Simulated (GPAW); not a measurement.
Crystal: Ti.

```xyz
2
Lattice="2.9500 0.0000 0.0000 -1.4750 2.5548 0.0000 0.0000 0.0000 4.6800" Properties=species:S:1:pos:R:3 pbc="T T T"
Ti    1.4750    0.8516    3.5100
Ti    0.0000    1.7032    1.1700
```

- Program: GPAW 26.7.0
- Task: relaxation of cell and atoms
- Functional: PBE
- Dispersion: D3(BJ)
- Potentials or basis: GPAW PAW data sets (gpaw-data 1.2.1)
- Cutoff: 600 eV
- Basis: pw
- k mesh: 10 × 10 × 6
- Occupations: fermi-dirac, width 0.05 eV
- Spin: no spin polarisation

At the start: pressure -7.6 GPa; volume 17.64 Å³/atom.

Task: Where does the relaxation end?

Result: Over 6 steps the energy falls by 23.3 meV/atom and the volume is 16.44 Å³/atom (-6.8 %); space group P6_3/mmc (No. 194, to 0.05 Å).

The path:
```csv
step,energy change (eV),largest force (eV/Å),pressure (GPa),volume (Å³)
1,0.0000,0.0000,-7.62,35.27
2,-0.0229,0.0000,-5.85,34.64
3,-0.0459,0.0000,0.35,32.78
4,-0.0464,0.0000,-0.01,32.87
5,-0.0465,0.0000,-0.02,32.88
6,-0.0466,0.0000,-0.02,32.88
```

Final structure:
```
Ti
1.0
     2.88703    0.00000    0.00000
    -1.44351    2.50024    0.00000
     0.00000    0.00000    4.55476
Ti
2
Cartesian
  1.4435 0.8334 3.4161
  0.0000 1.6668 1.1387
```

Caveat: the real-space grid changes only in steps as the cell moves; pairwise dispersion overbinds metals, which lowers pressure and volume.

The PBE+D3(BJ) cell relaxation behind this (2 atoms in its input) needed 3.4 min of wall time on one thread of Arm Neoverse V1. The host was shared with other jobs.
